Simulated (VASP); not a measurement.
# TiCl3 (R-3) in VASP: a series of runs, part 2 of 2

VASP 6.6.1. The steps go on from the part before.

### 3 Single point, PBE+D3(BJ)+U, collinear spin, antiferromagnetic start

This run uses another cell than the first one, of 23.13 Å³/atom, 0.977 times its volume.

The input, INCAR:

```
SYSTEM = TiCl3
ALGO     = Normal         ! electronic algorithm
EDIFF    = 1E-6           ! SCF threshold, eV
ENCUT    = 520            ! plane-wave cutoff, eV
GGA      = PE             ! functional
ISIF     = 2              ! what is computed and relaxed
ISMEAR   = -1             ! smearing method
ISPIN    = 2              ! spin polarisation
IVDW     = 12             ! dispersion correction
LASPH    = .TRUE.         ! aspherical terms in the spheres
LCHARG   = .TRUE.         ! write CHGCAR
LDAU     = .TRUE.         ! DFT+U
LDAUJ    = 0 0          
LDAUL    = 2 -1           ! shell
LDAUPRINT= 1            
LDAUTYPE = 2            
LDAUU    = 1 0            ! U, eV
LELF     = .TRUE.         ! ELF
LMAXMIX  = 4              ! l up to which the mixer works
LORBIT   = 11             ! projections on sites
LREAL    = .FALSE.        ! projectors in reciprocal space
LVHAR    = .TRUE.       
LWAVE    = .FALSE.        ! write WAVECAR
MAGMOM   = 1 -1 0 0 0 0 0 0 ! initial moments
NBANDS   = 47             ! bands
NELM     = 120            ! most SCF steps
PREC     = Accurate       ! precision mode
SIGMA    = 0.05           ! smearing width, eV
```

The input, KPOINTS:

```
k-points
0
G
  5 5 5
  0 0 0
```

The input, POSCAR:

```
TiCl3                                   
1.0
    3.0183035608      1.7426183683      5.8625655230
   -3.0183035564      1.7426183759      5.8625655230
   -0.0000000044     -3.4852367441      5.8625655230
  Ti              Cl            
     2     6
Direct
     0.3333767470202989    0.3333767470202989    0.3333767470202989
     0.6666232529797012    0.6666232529797012    0.6666232529797012
     0.4238506413250977    0.7352037916895116    0.0791895421152837
     0.0791895421152838    0.4238506413250978    0.7352037916895113
     0.7352037916895116    0.0791895421152839    0.4238506413250978
     0.5761493586749021    0.2647962083104884    0.9208104578847162
     0.9208104578847162    0.5761493586749022    0.2647962083104887
     0.2647962083104883    0.9208104578847162    0.5761493586749022
```

Potentials or basis: VASP PAW PBE potentials, release 64 (Ti_sv, Cl).

Launch:

```bash
cat potpaw_PBE.64/Ti_sv/POTCAR potpaw_PBE.64/Cl/POTCAR > POTCAR
mpirun -np 1 vasp_std > vasp.out
```

OUTCAR:

```text
SYSTEM = TiCl3
   EDIFF = 1E-6
   ENCUT = 520
   GGA = PE
   ISIF = 2
   ISMEAR = -1
   ISPIN = 2
   IVDW = 12
   LASPH = .TRUE.
   LORBIT = 11
   LREAL = .FALSE.
   NELM = 120
   PREC = Accurate
 IVDW          = 12

 ion  position               nearest neighbor table
   1  0.333  0.333  0.333-   7 2.42   6 2.42   8 2.42   5 2.42   4 2.42   3 2.42
   2  0.667  0.667  0.667-   4 2.42   3 2.42   5 2.42   8 2.42   7 2.42   6 2.42
   3  0.424  0.735  0.079-   2 2.42   1 2.42
   4  0.079  0.424  0.735-   2 2.42   1 2.42
   5  0.735  0.079  0.424-   2 2.42   1 2.42
   6  0.576  0.265  0.921-   1 2.42   2 2.42
   7  0.921  0.576  0.265-   1 2.42   2 2.42
   8  0.265  0.921  0.576-   1 2.42   2 2.42

  LATTYP: Found a trigonal (rhomboedric) cell.
 ALAT       =     6.8203042215
 COS(alpha) =     0.6083047244

  Lattice vectors:

 A1 = (   3.0183035608,   1.7426183683,   5.8625655230)
 A2 = (  -3.0183035564,   1.7426183759,   5.8625655230)
[... 2505 lines left out ...]
  in kB      -0.45285    -0.45285    -0.54167    -0.00000    -0.00000     0.00000
  external pressure =       -0.48 kB  Pullay stress =        0.00 kB

 VOLUME and BASIS-vectors are now :
 -----------------------------------------------------------------------------
  energy-cutoff  :      520.00
  volume of cell :      185.01
      direct lattice vectors                 reciprocal lattice vectors
     3.018303561  1.742618368  5.862565523     0.165655969  0.095641518  0.056857929
    -3.018303556  1.742618376  5.862565523    -0.165655969  0.095641518  0.056857929
    -0.000000004 -3.485236744  5.862565523    -0.000000000 -0.191283036  0.056857929

 POSITION                                       TOTAL-FORCE (eV/Angst)
 -----------------------------------------------------------------------------------
      0.00000      0.00000      5.86333         0.000000      0.000000      0.000802
     -0.00000      0.00000     11.72437         0.000000     -0.000000     -0.000802
     -0.93976      1.74380      7.25929        -0.003064      0.000872      0.005139
     -1.04029     -1.68575      7.25929         0.000777     -0.003090      0.005139
      1.98005     -0.05804      7.25929         0.002287      0.002218      0.005139
      0.93976     -1.74380     10.32841         0.003064     -0.000872     -0.005139
      1.04029      1.68575     10.32841        -0.000777      0.003090     -0.005139
     -1.98005      0.05804     10.32841        -0.002287     -0.002218     -0.005139
 -----------------------------------------------------------------------------------
    total drift:                                0.000000     -0.000000      0.000000

  FREE ENERGIE OF THE ION-ELECTRON SYSTEM (eV)
  ---------------------------------------------------
  free  energy   TOTEN  =       -39.8356704265 eV

  energy  without entropy=      -39.7492981338  energy(sigma->0) =      -39.79248428

 total charge

# of ion       s       p       d       tot
------------------------------------------
    1        2.159   6.140   1.771  10.069
    2        2.159   6.140   1.771  10.069
    3        1.604   3.538   0.000   5.142
    4        1.604   3.538   0.000   5.142
    5        1.604   3.538   0.000   5.142
    6        1.604   3.538   0.000   5.142
    7        1.604   3.538   0.000   5.142
    8        1.604   3.538   0.000   5.142
--------------------------------------------------
tot         13.941  33.509   3.541  50.991

 magnetization (x)

# of ion       s       p       d       tot
------------------------------------------
    1        0.004   0.007   0.701   0.712
    2       -0.004  -0.007  -0.701  -0.712
    3       -0.000   0.000   0.000   0.000
    4       -0.000   0.000   0.000   0.000
    5       -0.000   0.000   0.000   0.000
    6        0.000  -0.000   0.000  -0.000
    7        0.000  -0.000   0.000  -0.000
    8        0.000  -0.000   0.000  -0.000
--------------------------------------------------
tot          0.000   0.000  -0.000  -0.000
```

It took 11 min on 1 thread of Intel Xeon Platinum 8559C (Emerald Rapids), shared host; peak memory 0.66 GiB.

What came out:

```
Free energy                                           : -39.8357 eV
Pressure                                              : 0.0 GPa
Largest force                                         : 0.006 eV/Å
Band gap on the k mesh                                : none (metal or under the smearing width)
Net moment                                            : 0.00 μB per cell
Site moments                                          : Ti +0.71, -0.71; Cl +0.00, -0.00 μB
Valence electrons inside the program's atomic spheres : Ti 10.07; Cl 5.14
Dispersion energy per atom                            : -0.246 eV
```

Forces on the atoms (eV/Å):
```
Ti   0.000  0.000  0.001
Ti   0.000  0.000 -0.001
Cl  -0.003  0.001  0.005
Cl   0.001 -0.003  0.005
Cl   0.002  0.002  0.005
Cl   0.003 -0.001 -0.005
Cl  -0.001  0.003 -0.005
Cl  -0.002 -0.002 -0.005
```

Levels at points of the mesh, in eV from the Fermi level:
Spin up:
```csv
k point,band 31,band 32,band 33,band 34,band 35,band 36
"(0.00, 0.00, 0.00)",-2.67,-2.67,0.04,0.04,0.56,0.80
```
Spin down:
```
           k point  band 31  band 32  band 33  band 34  band 35  band 36
(0.00, 0.00, 0.00)    -2.67    -2.67     0.04     0.04     0.56     0.80
```

Eigenvalues of the final occupation matrices:
| site | spin | trace | eigenvalues |
| --- | --- | --- | --- |
| site 1 d | 1 | 1.25 | 0.06 0.18 0.18 0.41 0.41 |
| site 1 d | 2 | 0.54 | 0.05 0.05 0.11 0.17 0.17 |
| site 2 d | 1 | 0.54 | 0.05 0.05 0.11 0.17 0.17 |
| site 2 d | 2 | 1.25 | 0.06 0.18 0.18 0.41 0.41 |

Caveat: pairwise dispersion overbinds metals, which lowers pressure and volume.

### 4 Single point, PBE+D3(BJ)+U, collinear spin, ferromagnetic start

This run uses another cell than the first one, of 23.13 Å³/atom, 0.977 times its volume.

INCAR, as its differences from that of step 3:

```diff
@@ -23,3 +23,3 @@
 LWAVE    = .FALSE.        ! write WAVECAR
-MAGMOM   = 1 -1 0 0 0 0 0 0 ! initial moments
+MAGMOM   = 1 1 0 0 0 0 0 0 ! initial moments
 NBANDS   = 47             ! bands
```

KPOINTS is that of step 3.

POSCAR is that of step 3.

Launch:

```bash
cat potpaw_PBE.64/Ti_sv/POTCAR potpaw_PBE.64/Cl/POTCAR > POTCAR
mpirun -np 1 vasp_std > vasp.out
```

Run time: 9.8 min. Hardware: 1 thread of Intel Xeon Platinum 8559C (Emerald Rapids), shared host; peak memory 0.65 GiB.

Results (log left out):

| Property | Result |
| --- | --- |
| Free energy | -40.0898 eV |
| Pressure | 0.1 GPa |
| Largest force | 0.072 eV/Å |
| Band gap on the k mesh | 0.42 eV, indirect (least direct gap 0.52 eV) |
| Net moment | 2.00 μB per cell |
| Site moments | Ti +0.86; Cl -0.01 μB |
| Valence electrons inside the program's atomic spheres | Ti 10.07; Cl 5.14 |
| Dispersion energy per atom | -0.246 eV |

Forces on the atoms (eV/Å):
```
Ti   0.000  0.000  0.003
Ti   0.000  0.000 -0.003
Cl   0.070  0.004 -0.015
Cl  -0.038  0.059 -0.015
Cl  -0.032 -0.063 -0.015
Cl  -0.070 -0.004  0.015
Cl   0.038 -0.059  0.015
Cl   0.032  0.063  0.015
```

Stress tensor (GPa, compression positive):
```
 0.22  0.00  0.00
 0.00  0.22  0.00
 0.00  0.00 -0.17
```

Levels at points of the mesh, in eV from the valence-band top:
Spin up:
| k point | band 31 | band 32 | band 33 | band 34 | band 35 | band 36 | band 37 | band 38 |
| --- | --- | --- | --- | --- | --- | --- | --- | --- |
| (0.00, 0.00, 0.00) | -2.48 | -2.48 | -0.19 | -0.15 | 0.48 | 0.48 | 0.74 | 0.74 |
Spin down:
```tsv
k point	band 30	band 31	band 32	band 33	band 34	band 35
(0.00, 0.00, 0.00)	-2.54	-2.49	-2.49	1.08	1.08	1.36
```

Eigenvalues of the final occupation matrices:
```tsv
site	spin	trace	eigenvalues
site 1 d	1	1.32	0.11 0.11 0.19 0.19 0.72
site 1 d	2	0.47	0.04 0.05 0.05 0.17 0.17
site 2 d	1	1.32	0.11 0.11 0.19 0.19 0.72
site 2 d	2	0.47	0.04 0.05 0.05 0.17 0.17
```

Caveat: an odd mesh through Γ misses points on the zone boundary, where band edges often lie.

### 5 Overview

```csv
task,spin,cell,cutoff (eV),gap on the mesh (eV),pressure (GPa),moment (μB),largest force (eV/Å)
relaxation of cell and atoms,"collinear, antiferromagnetic start",relaxed,600,none,0.0,0.00,0.01
single point,"collinear, antiferromagnetic start","R-3, 23.13 Å³/atom",520,none,0.0,0.00,0.01
single point,"collinear, ferromagnetic start","R-3, 23.13 Å³/atom",520,0.42,0.1,2.00,0.07
```

Alike in all rows: level PBE+D3(BJ)+U; potentials or basis VASP PAW PBE potentials, release 64 (Ti_sv, Cl); Ti d U = 1.0 eV; k mesh 5 × 5 × 5; smearing fermi-dirac 0.05 eV.

Caveats: pairwise dispersion overbinds metals, which lowers pressure and volume (some runs); an odd mesh through Γ misses points on the zone boundary, where band edges often lie (some runs).

Total energies depend on the potentials used, so only differences within one code and one set of settings carry meaning.
